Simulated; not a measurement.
# Ge: energies, forces and stress near the listed structure

A set of self-consistent runs on Ge under random distortions, further strains and shifts, distortions that keep the symmetry, other functionals, to map its energy surface near the listed cell.

Method: DFT PBE, scalar-relativistic, plane waves, PAW.

## (1) The system as given

It takes space group Imma (No. 74, orthorhombic). The conventional cell has a = 4.992 Å, b = 5.302 Å, c = 2.874 Å, α = 90.00°, β = 90.00°, γ = 90.00°. Ge (site symmetry mm2) has 6 Ge at 2.68 to 2.87 Å as nearest neighbours.

As a file:

```
CELL_PARAMETERS angstrom
-2.49590 2.65086 1.43695
2.49590 -2.65086 1.43695
2.49590 2.65086 -1.43695
ATOMIC_POSITIONS crystal
Ge 0.18594 0.93594 0.25000
Ge 0.81406 0.06406 0.75000
```

The structure comes from the Materials Project (structure only).

## (2) Random moves and strain, cell strained

Against the listed cell: strain xx, yy, zz, yz, xz, xy = +0.8, +1.3, +1.6, +2.0, +0.3, +1.2 %; atoms moved by 0.10 Å root mean square, at most 0.10 Å.

input.yaml

```yaml
crystal:
  lattice:
    - [-2.4805672272, 2.6845414992, 1.5065258343]
    - [2.487838179, -2.6270636192, 1.4131205582]
    - [2.5425444041, 2.6854177144, -1.4004913143]
  atoms:
    - { symbol: Ge, position: [0.1739126385, 0.9037935025, 0.2523980593] }
    - { symbol: Ge, position: [0.8260873615, 0.0962064975, 0.7476019407] }
basis:
  ecutwfc: 420
kpoints:
  mp_grid: { grid: [14, 14, 10] }
hamiltonian:
  xc: pbe
scf:
  occupations: { method: gaussian, width: 0.1 }
output:
  forces: true
  stress: true
  eigenvalues: true
```

Launch:

```sh
> dft run input.yaml --threads 1 --pin off --max-ram 1331MiB --backend cpu --events-out ev --progress --plain --runs-dir out
```

The log of the run, shortened:

```text
Warning: RAYON_NUM_THREADS=1 ignored (pool sized by the plan → 1); use --threads N
[...]
Pseudopotentials: kind: paw
Pseudopotential: Ge, paw, valence charge 14, recommended cutoff 420 eV (normal), Ge.paw
Functional definition: PBE
[...]
Crystal: 2 atoms, lattice volume = 39.413 Å³
Basis set: ecut = 420 eV, 781 PW (Γ), exchange–correlation on 54×54×54 points (8 copies of the dense FFT grid, shifted against one another)
Bands: 18, of which v1, the nominal top of the filled ones, is band 14 counted from 1 (13 counted from 0)
Symmetry: 2 space group operations
Space group: P-1 (ITA 2), of the structure as read, at distance tolerance 3.4e-5 Å
k-points: 984 of 1960
[...]
SCF iter   1: F=—  HF=-8589.455247 eV  |F-HF|=—  |Δ(HF+E_count)|=         —  Δρ=1.17e-3  dr2=3.15e-4  ethr=1.77e-3  ⟨swp⟩=5.1  Hψ=72530  notcnv=0
[...]
SCF iter   6: F=-8589.454991 eV  HF=-8589.454991 eV  |F-HF|=1.49e-9  |Δ(HF+E_count)|=   1.35e-7  Δρ=4.98e-6  dr2=6.62e-9  ethr=3.57e-10  ⟨swp⟩=4.9  Hψ=61645  notcnv=0
[...]
SCF converged after 6 iterations
Free energy (F): -8589.454991 eV
[...]
E sigma→0 (E₀):  -8589.452822 eV
Entropy (-TS):   -0.004338 eV (-2.169 meV/atom)
Fermi energy:    10.264145 eV
[...]
--- Forces (eV/Å), atoms counted from 1 ---
  atom   1  Ge     0.29760668    -0.29842332     0.02796291
  atom   2  Ge    -0.29760668     0.29842332    -0.02796291
[...]
--- Stress (GPa, compression-positive) ---
        0.827963      -0.990321       0.650522
       -0.990321      -2.117128      -1.133518
        0.650522      -1.133519      -0.430257
  P = ⅓ Tr σ = -0.5731 GPa (-5.731 kbar)
--- Band table (eV; the first three rows and the last of 984) ---
  k-point 0: bands = ["-14.4337", "-14.3802", "-14.3676", "-14.3648", "-14.3209", "-14.2955", "-14.2609", "-14.2561", "-14.2155", "-14.1534", "-2.5565", "6.4127", "7.9027", "8.6684", "13.7125", "16.9512", "17.0235", "17.7452"]
[...]
```

It took 73 s on 1 thread of an x86-64 CPU, shared host; peak memory 0.79 GiB.

Sizes of the forces (eV/Å): Ge1 0.42, Ge2 0.42.

## (3) A distortion of lower symmetry

What differs from the listed cell: strain xx, yy, zz, yz, xz, xy = +1.4, -0.2, +6.6, +0.0, -2.4, +0.0 %; atoms moved by 0.15 Å root mean square, at most 0.15 Å.

input.yaml

```yaml
crystal:
  lattice:
    - [-2.5663422798, 2.6463565329, 1.5926528662]
    - [2.4967365671, -2.6463565329, 1.4717515671]
    - [2.5663422798, 2.6463565329, -1.5926528662]
  atoms:
    - { symbol: Ge, position: [0.2207739001, 0.9483944613, 0.2276205611] }
    - { symbol: Ge, position: [0.7792260999, 0.0516055387, 0.7723794389] }
basis:
  ecutwfc: 420
kpoints:
  mp_grid: { grid: [14, 14, 14] }
hamiltonian:
  xc: pbe
scf:
  occupations: { method: gaussian, width: 0.1 }
output:
  forces: true
  stress: true
  eigenvalues: true
```

Launch:

```sh
> dft run input.yaml --threads 1 --pin off --max-ram 1331MiB --backend cpu --events-out ev --progress --plain --runs-dir out
```

The log of the run, shortened:

```text
Warning: RAYON_NUM_THREADS=1 ignored (pool sized by the plan → 1); use --threads N
[...]
[... 3 set-up lines as earlier in the session ...]
[...]
Crystal: 2 atoms, lattice volume = 41.037 Å³
Basis set: ecut = 420 eV, 795 PW (Γ), exchange–correlation on 54×54×54 points (8 copies of the dense FFT grid, shifted against one another)
Bands: 18, of which v1, the nominal top of the filled ones, is band 14 counted from 1 (13 counted from 0)
Symmetry: 4 space group operations
Space group: C2/m (ITA 12), of the structure as read, at distance tolerance 3.4e-5 Å
k-points: 744 of 2744
[...]
SCF iter   1: F=—  HF=-8589.410645 eV  |F-HF|=—  |Δ(HF+E_count)|=         —  Δρ=1.17e-3  dr2=4.27e-4  ethr=1.77e-3  ⟨swp⟩=5.1  Hψ=55663  notcnv=0
[...]
SCF iter   6: F=-8589.410407 eV  HF=-8589.410407 eV  |F-HF|=1.83e-9  |Δ(HF+E_count)|=   4.57e-8  Δρ=5.51e-6  dr2=9.82e-9  ethr=3.57e-10  ⟨swp⟩=4.5  Hψ=42151  notcnv=0
[...]
SCF converged after 6 iterations
Free energy (F): -8589.410407 eV
[...]
E sigma→0 (E₀):  -8589.408443 eV
Entropy (-TS):   -0.003928 eV (-1.964 meV/atom)
Fermi energy:    9.710767 eV
[...]
--- Forces (eV/Å), atoms counted from 1 ---
  atom   1  Ge     0.15157194     0.00000000     0.10010730
  atom   2  Ge    -0.15157194     0.00000000    -0.10010730
[...]
--- Stress (GPa, compression-positive) ---
       -1.440971       0.000000       2.395261
        0.000000      -0.057796      -0.000000
        2.395261      -0.000000      -4.101553
  P = ⅓ Tr σ = -1.8668 GPa (-18.668 kbar)
--- Band table (eV; the first three rows and the last of 744) ---
  k-point 0: bands = ["-15.0146", "-14.9526", "-14.9280", "-14.9246", "-14.8939", "-14.8822", "-14.8104", "-14.8083", "-14.7758", "-14.7020", "-2.8630", "6.2545", "8.0104", "8.0131", "13.2190", "15.4120", "15.8290", "17.4160"]
[...]
```

It took 60 s on 1 thread of an x86-64 CPU, shared host; peak memory 0.7 GiB.

## (4) A change within the space group

The change: strain xx, yy, zz, yz, xz, xy = -6.0, -5.4, +0.3, +0.0, +0.0, +0.0 %; atoms moved by 0.25 Å root mean square, at most 0.25 Å.

input.yaml

```yaml
crystal:
  lattice:
    - [-2.3452455967, 2.5078224325, 1.4410279295]
    - [2.3452455967, -2.5078224325, 1.4410279295]
    - [2.3452455967, 2.5078224325, -1.4410279295]
  atoms:
    - { symbol: Ge, position: [0.2729329864, 1.0229329864, 0.25] }
    - { symbol: Ge, position: [0.7270670136, -0.0229329864, 0.75] }
basis:
  ecutwfc: 420
kpoints:
  mp_grid: { grid: [16, 16, 16] }
hamiltonian:
  xc: pbe
scf:
  occupations: { method: gaussian, width: 0.1 }
output:
  forces: true
  stress: true
  eigenvalues: true
```

Launch:

```sh
> dft run input.yaml --threads 1 --pin off --max-ram 1331MiB --backend cpu --events-out ev --progress --plain --runs-dir out
```

The log of the run, shortened:

```text
Warning: RAYON_NUM_THREADS=1 ignored (pool sized by the plan → 1); use --threads N
[...]
[... 3 set-up lines as earlier in the session ...]
[...]
Crystal: 2 atoms, lattice volume = 33.901 Å³
Basis set: ecut = 420 eV, 667 PW (Γ), exchange–correlation on 50×50×50 points (8 copies of the dense FFT grid, shifted against one another)
Bands: 18, of which v1, the nominal top of the filled ones, is band 14 counted from 1 (13 counted from 0)
Symmetry: 8 space group operations
Space group: Imma (ITA 74), of the structure as read, at distance tolerance 3.2e-5 Å
k-points: 621 of 4096
[...]
SCF iter   1: F=—  HF=-8589.295014 eV  |F-HF|=—  |Δ(HF+E_count)|=         —  Δρ=9.07e-4  dr2=1.42e-4  ethr=1.77e-3  ⟨swp⟩=5.0  Hψ=45899  notcnv=0
[...]
SCF iter   6: F=-8589.294914 eV  HF=-8589.294914 eV  |F-HF|=2.43e-8  |Δ(HF+E_count)|=   3.92e-7  Δρ=7.46e-6  dr2=9.97e-9  ethr=3.57e-10  ⟨swp⟩=3.4  Hψ=43479  notcnv=0
[...]
SCF converged after 6 iterations
Free energy (F): -8589.294914 eV
[...]
E sigma→0 (E₀):  -8589.292933 eV
Entropy (-TS):   -0.003960 eV (-1.980 meV/atom)
Fermi energy:    12.676905 eV
[...]
--- Forces (eV/Å), atoms counted from 1 ---
  atom   1  Ge     0.00000000     0.00000000     0.07488451
  atom   2  Ge     0.00000000     0.00000000    -0.07488451
[...]
--- Stress (GPa, compression-positive) ---
       10.597214       0.000000       0.000000
        0.000000      18.330729       0.000000
        0.000000       0.000000       8.050940
  P = ⅓ Tr σ = 12.3263 GPa (123.263 kbar)
--- Band table (eV; the first three rows and the last of 621) ---
  k-point 0: bands = ["-12.2901", "-12.1559", "-12.1361", "-12.1295", "-12.0843", "-12.0816", "-11.9324", "-11.9273", "-11.9067", "-11.7946", "-1.4847", "10.0807", "10.4092", "10.6218", "16.1541", "19.4202", "20.5795", "21.1844"]
[...]
```

Wall time 43 s (1 thread of an x86-64 CPU, shared host); peak memory 0.59 GiB.

## (5) Another functional, on a distorted cell: r2SCAN

The change: strain xx, yy, zz, yz, xz, xy = +0.2, -1.3, -1.2, +0.0, +0.0, +0.0 %; atoms moved by 0.10 Å root mean square, at most 0.10 Å.

input.yaml

```yaml
crystal:
  lattice:
    - [-2.5020628681, 2.6164547983, 1.4195886802]
    - [2.5020628681, -2.6164547983, 1.4195886802]
    - [2.5020628681, 2.6164547983, -1.4195886802]
  atoms:
    - { symbol: Ge, position: [0.1511470054, 0.9011470054, 0.25] }
    - { symbol: Ge, position: [0.8488529946, 0.0988529946, 0.75] }
basis:
  ecutwfc: 500
kpoints:
  mp_grid: { grid: [16, 16, 16] }
hamiltonian:
  xc: r2scan
scf:
  occupations: { method: gaussian, width: 0.1 }
output:
  forces: true
  stress: true
  eigenvalues: true
  write_density: true
  write_potential: true
  elf: true
  volumetric_format: npy
```

Launch:

```sh
> dft run input.yaml --threads 1 --pin off --max-ram 1331MiB --backend cpu --events-out ev --progress --plain --runs-dir out
```

The log of the run:

```text
Warning: RAYON_NUM_THREADS=1 ignored (pool sized by the plan → 1); use --threads N
Engine: dft, x86_64-unknown-linux-gnu
[... 1 set-up line as earlier in the session ...]
Pseudopotential: Ge, paw, valence charge 14, recommended cutoff 500 eV (meta_gga), Ge.paw
Functional definition: r2SCAN
  parameter k0 = 0.174
  parameter k1 = 0.065
  parameter a1 = 4.9479
  exchange = r2scan_x(k0 = k0, k1 = k1, a1 = a1)
  correlation = r2scan_c
Crystal: 2 atoms, lattice volume = 37.174 Å³
Basis set: ecut = 500 eV, 945 PW (Γ), exchange–correlation on 120×120×120 points (64 copies of the dense FFT grid, shifted against one another)
Bands: 18, of which v1, the nominal top of the filled ones, is band 14 counted from 1 (13 counted from 0)
[... 1 set-up line as earlier in the session ...]
Space group: Imma (ITA 74), of the structure as read, at distance tolerance 3.3e-5 Å
k-points: 621 of 4096
Non-local potential: Ge, projectors of the file, l = 0: 2, l = 1: 2, l = 2: 3, l = 3: 1
PAW form: soft (Blöchl's): semilocal exchange-correlation on the pseudo side does not see the compensation charge
PAW frozen core: Ge, regenerated for the run's functional (the file was generated under x = pbe(κ = 0.804, μ = 0.2195149727645171), c = pbe(β = 0.06672455060314922))
PAW one-centre angular grid: Ge, 590 points (default); XC on 160 Gauss nodes
Initial density: superposition of atomic densities (neutral atoms: chi_scale 0, normalization atom), corrected by the library's trained network
Initial wavefunctions: pseudopotential atomic-orbital guess
Functional: x = r2scan, c = r2scan; τ floored in thin density (d = 2e-4 eV/Å³)
SCF iter   1: F=—  HF=-8605.050472 eV  |F-HF|=—  |Δ(HF+E_count)|=         —  Δρ=6.97e-3  dr2=5.69e-3  dr2_τ=1.78e-3  ethr=1.77e-3  ⟨swp⟩=5.4  Hψ=46418  notcnv=0
preconditioner: auto → Kerker (q_TF=auto, 2.602 Å⁻¹)  [metal: Δε(μ)=0.028 eV  Ē_g=24.511 eV  σ=0.100 eV  W_gap=0.15  n_scr=16 (ndim 8)  ℏωp=32.2 eV  f_vac=0.000  D(μ)=0.73/eV (n_scr^D=4)]
SCF iter   2: F=—  HF=-8605.076454 eV  |F-HF|=—  |Δ(HF+E_count)|=   2.60e-2  Δρ=2.59e-3  dr2=1.12e-3  dr2_τ=2.25e-5  ethr=2.03e-5  ⟨swp⟩=2.0  Hψ=27215  notcnv=0  defer=109
SCF iter   3: F=—  HF=-8605.077053 eV  |F-HF|=—  |Δ(HF+E_count)|=   5.98e-4  Δρ=1.69e-3  dr2=5.68e-4  dr2_τ=6.91e-6  ethr=4.00e-6  ⟨swp⟩=1.0  Hψ=11069  notcnv=0  defer=109
SCF iter   4: F=—  HF=-8605.077363 eV  |F-HF|=—  |Δ(HF+E_count)|=   3.10e-4  Δρ=5.87e-4  dr2=8.61e-5  dr2_τ=1.02e-6  ethr=2.03e-6  ⟨swp⟩=2.0  Hψ=12198  notcnv=0  defer=109
SCF iter   5: F=—  HF=-8605.077408 eV  |F-HF|=—  |Δ(HF+E_count)|=   4.54e-5  Δρ=1.11e-4  dr2=3.67e-6  dr2_τ=2.54e-8  ethr=3.08e-7  ⟨swp⟩=2.0  Hψ=13554  notcnv=0  defer=109
SCF iter   6: F=-8605.077410 eV  HF=-8605.077410 eV  |F-HF|=1.85e-9  |Δ(HF+E_count)|=   1.53e-6  Δρ=9.71e-6  dr2=4.37e-8  dr2_τ=2.60e-10  ethr=3.57e-10  ⟨swp⟩=6.5  Hψ=64784  notcnv=0
SCF 1 converged in 6 iterations: F = -8605.077410 eV  dr2 = 4.37e-8
SCF converged after 6 iterations
Free energy (F): -8605.077410 eV
Harris-Foulkes:  -8605.077410 eV  (|F-HF|=1.85e-9)
Internal energy: -8605.073727 eV  (E = F + TS)
E sigma→0 (E₀):  -8605.075568 eV
Entropy (-TS):   -0.003683 eV (-1.841 meV/atom)
Fermi energy:    11.032923 eV
--- Per-component energies (eV) ---
  E_band       = -241.852859
  E_kinetic    = 221.162039
  E_local      = -4297.854000  (includes V_loc(G=0)·N_el)
  E_nonlocal   = 835.890921
  E_hartree    = 1885.228194
  E_xc         = -138.301325
  E_vxc        = -136.173992  (∫ρ·V_xc dr)
  E_paw        = -4063.911009  (= ΣΔE_a)
  E_vpaw       = -643.093547  (= ΣTr[D̂ρ^β])
  E_aug_tail   = 0.000032  (compensation charges beyond the density's cutoff)
  E_vtau       = 7.770938  (kinetic-family band-sum trace: ∫τ·v_τ [+ j·A + Jᵃ·Aᵃ] dr)
  E_ewald      = -3045.117048
  E_core_change = -2.171532  (= ΣΔE_core)
  E_smearing   = -0.003683  (= −TS)
  E_closure    = -0.000000  (closes the sum)
  Σ components = -8605.077410   (vs F -8605.077410, Δ=0.00e0)
--- Forces (eV/Å), atoms counted from 1 ---
  atom   1  Ge     0.00000000     0.00000000    -0.00623749
  atom   2  Ge     0.00000000     0.00000000     0.00623749
  max |Σ_I F_I| component: 8.67e-19 eV/Å
--- Stress (GPa, compression-positive) ---
        2.584572       0.000000       0.000000
        0.000000      -1.436681       0.000000
        0.000000       0.000000       0.063982
  P = ⅓ Tr σ = 0.4040 GPa (4.040 kbar)
--- Band table (eV; the first three rows and the last of 621) ---
  k-point 0: bands = ["-14.4082", "-14.3455", "-14.3236", "-14.3225", "-14.2486", "-14.2239", "-14.1937", "-14.1933", "-14.1328", "-14.0649", "-2.8863", "7.1887", "8.3641", "8.8579", "14.8844", "18.4915", "19.0630", "19.4602"]
  k-point 1: bands = ["-14.4060", "-14.3462", "-14.3242", "-14.3216", "-14.2473", "-14.2230", "-14.1937", "-14.1931", "-14.1342", "-14.0674", "-2.8403", "6.6156", "8.6044", "9.1398", "15.1154", "18.0177", "19.0098", "19.4129"]
  k-point 2: bands = ["-14.3992", "-14.3482", "-14.3288", "-14.3155", "-14.2443", "-14.2204", "-14.1948", "-14.1914", "-14.1384", "-14.0746", "-2.7023", "5.6282", "8.8154", "9.7816", "15.7897", "17.1237", "18.5396", "19.2851"]
  k-point 620: bands = ["-14.3707", "-14.3447", "-14.2426", "-14.2386", "-14.2233", "-14.2151", "-14.2149", "-14.2067", "-14.1957", "-14.1937", "1.4868", "2.2746", "4.8501", "4.9691", "16.4881", "17.6528", "22.5354", "23.2942"]
```

Run time: 2 min. Hardware: 1 thread of an x86-64 CPU, shared host.

The SCF converged, but the job hit its time limit in the analysis after it, so its record is incomplete and it isn't used below.

## (6) All points side by side

```
step                                             case  energy (meV/atom)  pressure (GPa)  largest force (eV/Å)  gap on the mesh (eV)
   2           random moves and strain, cell strained               +0.0            -0.6                  0.42                  0.00
   3                   a distortion of lower symmetry             +22.2*            -1.9                  0.18                  0.00
   4                  a change within the space group             +79.9*            12.3                  0.07                  0.00
   5  another functional, on a distorted cell: r2SCAN            timeout
```

Energies are counted from step 2, with the smearing taken to zero; a star marks another k mesh, which can shift energies by itself, so starred rows don't rank against the others. A gap of 0.00 means none on the mesh at this level.

Among the distorted cells of the listed formula and level the largest force, 0.42 eV/Å, comes in step 2, shared by 2 atoms. The distorted cells of the listed formula and level show no gap on the mesh.
